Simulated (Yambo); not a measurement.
A run of Yambo 5.3.0:

g0w00.in

```
gw0
dyson
el_el_corr
rim_cut
HF_and_locXC
ppa
em1d
RandQpts= 1000000
RandGvec= 50 RL
EXXRLvcs= 72 Ry
VXCRLvcs= 72 Ry
Chimod= "HARTREE"
% BndsRnXp
 1 | 86 |
%
NGsBlkXp= 4 Ry
% LongDrXp
 1 | 1 | 1 |
%
PPAPntXp= 27.21138 eV
% GbndRnge
 1 | 86 |
%
GTermKind= "none"
DysSolver= "n"
ExtendOut
% QPkrange
 1 | 1 | 23 | 28 |
 6 | 6 | 23 | 28 |
%
```

The input scf.in:

```
&CONTROL
  calculation = 'scf'
  prefix = 'pwscf'
  outdir = './tmp'
  pseudo_dir = './pseudo'
/
&SYSTEM
  ibrav = 0
  nat = 3
  ntyp = 2
  ecutwfc = 72
  nbnd = 40
  occupations = 'smearing'
  smearing = 'fd'
  degauss = 0.00367493
  noncolin = .true.
  lspinorb = .true.
  force_symmorphic = .true.
/
&ELECTRONS
  conv_thr = 6d-10
  electron_maxstep = 120
  mixing_beta = 0.5
/
ATOMIC_SPECIES
Sn   118.7100 Sn.upf
S     32.0600 S.upf
CELL_PARAMETERS bohr
   6.8767133675    0.0000000000    0.0000000000
  -3.4383566838    5.9554084709    0.0000000000
   0.0000000000    0.0000000000   11.0889128993
ATOMIC_POSITIONS bohr
Sn     0.0000000000    0.0000000000    0.0000000000
S      3.4383566841    1.9851361568    8.3166846745
S     -0.0000000003    3.9702723141    2.7722282248
K_POINTS automatic
4 4 3 0 0 0
```

The input nscf.in:

```
&CONTROL
  calculation = 'nscf'
  prefix = 'pwscf'
  outdir = './tmp'
  pseudo_dir = './pseudo'
/
&SYSTEM
  ibrav = 0
  nat = 3
  ntyp = 2
  ecutwfc = 72
  nbnd = 86
  occupations = 'fixed'
  noncolin = .true.
  lspinorb = .true.
  force_symmorphic = .true.
/
&ELECTRONS
  conv_thr = 1d-08
  diago_full_acc = .true.
  diago_thr_init = 1d-06
/
ATOMIC_SPECIES
Sn   118.7100 Sn.upf
S     32.0600 S.upf
CELL_PARAMETERS bohr
   6.8767133675    0.0000000000    0.0000000000
  -3.4383566838    5.9554084709    0.0000000000
   0.0000000000    0.0000000000   11.0889128993
ATOMIC_POSITIONS bohr
Sn     0.0000000000    0.0000000000    0.0000000000
S      3.4383566841    1.9851361568    8.3166846745
S     -0.0000000003    3.9702723141    2.7722282248
K_POINTS automatic
4 4 3 0 0 0
```

Potentials or basis: PseudoDojo 0.4 FR PBEsol standard.

Launch:

```bash
$ OMP_NUM_THREADS=1 pw.x -in scf.in > scf.out
$ OMP_NUM_THREADS=1 pw.x -in nscf.in > nscf.out
$ cd tmp/pwscf.save; p2y; mv SAVE ../..; cd ../..
$ OMP_NUM_THREADS=1 yambo
$ OMP_NUM_THREADS=1 yambo -F g0w00.in -J g0w00 -C g0w00_out
```

Hardware: 1 thread of Arm Neoverse V2 (shared host).

Q: Estimate the wall time of this run.

A: Run time: 4.3 min on 1 thread of Arm Neoverse V2, with other jobs on the host.
